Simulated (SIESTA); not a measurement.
## MgTe under changes of volume

One of the cells (33.071 Å³/atom); the others are scaled copies at fixed shape and fractional positions:

```xyz
4
Lattice="4.5499 0.0000 0.0000 -2.2750 3.9404 0.0000 0.0000 0.0000 7.3785" Properties=species:S:1:pos:R:3 pbc="T T T"
Te    2.2750    1.3135    6.5300
Te    0.0000    2.6269    2.8407
Mg    2.2750    1.3135    3.6893
Mg    0.0000    2.6269    0.0000
```

```yaml
Program: SIESTA 5.4.2
Functional: PBE
Potentials_or_basis: PseudoDojo 0.4 standard (PBE files)
Basis: DZP (energy shift 0.003 Ry; two zetas on semicore shells)
Grid_cutoff: 800 Ry
Energy_shift: 0.003 Ry
k_mesh: 7 × 7 × 4
Occupations: fermi-dirac, width 0.05 eV
Spin: no spin polarisation
```

```csv
volume (Å³/atom),energy over the lowest point (meV/atom),pressure (GPa),gap on the mesh (eV),largest force (eV/Å)
30.477,74.33,6.1,2.84,0.309
31.126,51.97,5.0,2.74,0.296
31.774,34.10,3.9,2.63,0.286
33.071,?,?,?,?
33.720,3.69,1.3,2.35,0.253
34.368,0.00,0.6,2.26,0.246
```

Question: What does the run at 33.071 Å³/atom give?

Answer: Energy over the lowest point 10.35 meV/atom; pressure 2.0 GPa; gap on the mesh 2.44 eV; largest force 0.263 eV/Å.

Worked out: A Birch-Murnaghan fit of order 3 (a polynomial in V^(-2/3)) to the other rows has its minimum at 34.93 Å³/atom, just outside them, with B0 = V·E''(V) = 33 GPa and B' = 4.4 at fixed shape and positions, which overstates the stiffness. It gives 10.37 meV/atom at 33.071 Å³/atom, against the run's 10.35, and -dE/dV = 2.1 GPa, against 2.0. A straight line through the other rows of the gap, of slope -4.83 eV per unit of ln V (its deformation potential), gives 2.44 eV, against the run's 2.44.

Energies are extrapolated to zero smearing.

Caveats: spin-orbit coupling is left out, which moves the levels of the heavy elements; an odd mesh through Γ misses points on the zone boundary, where band edges often lie; the basis of atomic orbitals isn't converged, which shifts pressures, moduli and gaps.

Cost: 6 timed runs behind this (PBE single point; inputs of 4 atoms) took 41 to 48 s of wall time each (median 44 s), on one thread of Arm Neoverse V1. Launch command of the longest: `siesta < MgTe.fdf > MgTe.out 2>&1`. The hosts were shared with other jobs.
